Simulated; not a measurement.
HfO2: the effect of functional

HfO2:

```xyz
3
Lattice="0.0000 2.5575 2.5575 2.5575 0.0000 2.5575 2.5575 2.5575 0.0000" Properties=species:S:1:pos:R:3 pbc="T T T"
Hf    0.0000    0.0000    0.0000
O     3.8363    3.8363    3.8363
O     1.2788    1.2788    1.2788
```

Measurements of this composition are mostly on another form, of space group No. 14.

Alike in all runs:

| Property | Result |
| --- | --- |
| Program | unnamed code |
| Task | band structure |
| Potentials or basis | all-electron LAPW, scalar-relativistic |
| Cutoff | 343 eV (chosen from the basis error) |
| Basis error allowed | 0.002 eV/atom |
| k mesh | 9 × 9 × 9 |
| Occupations | fermi-dirac, width 0.05 eV |
| Spin | no spin polarisation |

| functional | gap on the mesh (eV) | pressure (GPa) |
| --- | --- | --- |
| LDA | 3.61 | -16.5 |
| PBEsol | ? | ? |
| r2SCAN | 4.31 | -8.5 |

Question: What does the run with functional PBEsol give?

Answer: gap on the mesh 3.69 eV; pressure -10.2 GPa.

Caveats: spin-orbit coupling is left out, which moves the levels of the heavy elements; the mesh misses the band edges, which the band path finds closer together.

Wall time of the runs with 3 atoms in the input: LDA band structure, 13 s; PBEsol band structure, 13 s; r2SCAN band structure, 15 s. They ran on 2 threads of Arm Neoverse V1. This isn't a like-for-like benchmark. The hosts were shared with other jobs. The program was a development build.
